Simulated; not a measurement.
# RuB2 (Pmmn): equation of state

An exercise on one series of results from a longer session: the logs are not shown, and one member is left open.

Method: DFT r²SCAN, scalar-relativistic, plane waves, PAW.

## The structure to begin with

Symmetry: Pmmn, No. 59, orthorhombic system. The conventional cell has a = 2.869 Å, b = 4.642 Å, c = 4.038 Å, α = 90.00°, β = 90.00°, γ = 90.00°. Around B (site symmetry m) lie 3 B at 1.82 to 1.88 Å and 4 Ru at 2.16 to 2.27 Å. Around Ru (site symmetry mm2) lie 8 B at 2.16 to 2.27 Å.

Coordinates:

```cif
data_structure
_symmetry_space_group_name_H-M 'P 1'
_symmetry_Int_Tables_number 1
_cell_length_a 2.8689
_cell_length_b 4.6422
_cell_length_c 4.0380
_cell_angle_alpha 90.000
_cell_angle_beta 90.000
_cell_angle_gamma 90.000
_cell_volume 53.78
loop_
_atom_site_label
_atom_site_type_symbol
_atom_site_fract_x
_atom_site_fract_y
_atom_site_fract_z
_atom_site_occupancy
B1 B 0.00000 0.80402 0.36254 1
B2 B 0.00000 0.19598 0.36254 1
B3 B 0.50000 0.30402 0.63746 1
B4 B 0.50000 0.69598 0.63746 1
Ru1 Ru 0.00000 0.00000 0.84664 1
Ru2 Ru 0.50000 0.50000 0.15336 1
```

An earlier run at r²SCAN left this cell at 8.963 Å³/atom and 0.00 GPa (14×8×10 mesh).

Volume factors to run: 0.980, 1.020, 0.960, 1.040.

The first run:

Input file input.yaml:

```yaml
crystal:
  lattice:
    - [2.8496644201, 0.0, 0.0]
    - [0.0, 4.6110857467, 0.0]
    - [0.0, 0.0, 4.0108537467]
  atoms:
    - { symbol: B, position: [0.0, 0.8040200906, 0.3625432826] }
    - { symbol: B, position: [0.0, 0.1959799094, 0.3625432826] }
    - { symbol: B, position: [0.5, 0.3040200906, 0.6374567174] }
    - { symbol: B, position: [0.5, 0.6959799094, 0.6374567174] }
    - { symbol: Ru, position: [0.0, 0.0, 0.8466399218] }
    - { symbol: Ru, position: [0.5, 0.5, 0.1533600782] }
basis:
  ecutwfc: 500
  ecutrho_ratio: 4
kpoints:
  mp_grid: { grid: [14, 8, 10] }
hamiltonian:
  xc: r2scan
scf:
  occupations: { method: gaussian, width: 0.05 }
output:
  forces: true
  stress: true
  eigenvalues: true
relax:
  f_tol: 0.01
  max_steps: 40
  cell: { stress_tol: 0.1, fix: [volume] }
```

Launch:

```
> dft run input.yaml --threads 4 --pin off --max-ram 10240MiB --backend cpu --events-out ev --progress --plain --runs-dir out
```

Steps of the session up to this table: Volume × 0.980; At 1.020 of the relaxed volume; Volume × 0.960; At 1.040 of the relaxed volume.

One of the session's tables, all rows but one given; the rest of the session is left out.

```
volume (Å³/atom)  energy (meV/atom)  pressure (GPa)
           8.605              14.03           13.02
           8.784                  ?               ?
           8.963               0.00            0.00
           9.142               3.18           -5.56
           9.322              12.24          -10.55
```

Estimate the missing values for volume (Å³/atom) = 8.784.

Worked estimate for «energy (meV/atom)». A straight line through the neighbours (8.605, 14.03) and (8.963, 0.00) gives 14.03 + (0.00 − 14.03) × (8.784 − 8.605) / (8.963 − 8.605) = 7.01; a parabola fitted to 3 rows on both sides gives 3.62.

**Answer.** energy (meV/atom): 3.37; pressure (GPa): 6.17. In «energy (meV/atom)» the line misses by +3.64 and the parabola by +0.25.

volume (Å³/atom), energy (meV/atom) and a bar:
```
     8.60       14.0 ##############################
     8.78        3.4 #######
     8.96        0.0 
     9.14        3.2 #######
     9.32       12.2 ##########################
```

Wall-clock times with 6 atoms in the input, where recorded: r2SCAN fixed-volume relaxation (4 runs), 47 to 57 s each; r2SCAN single point, 58 s. They ran on 4 threads of Arm Neoverse V1. Each time covers all that its run computed. The hosts were shared, so the times are rough. The program was a development build.
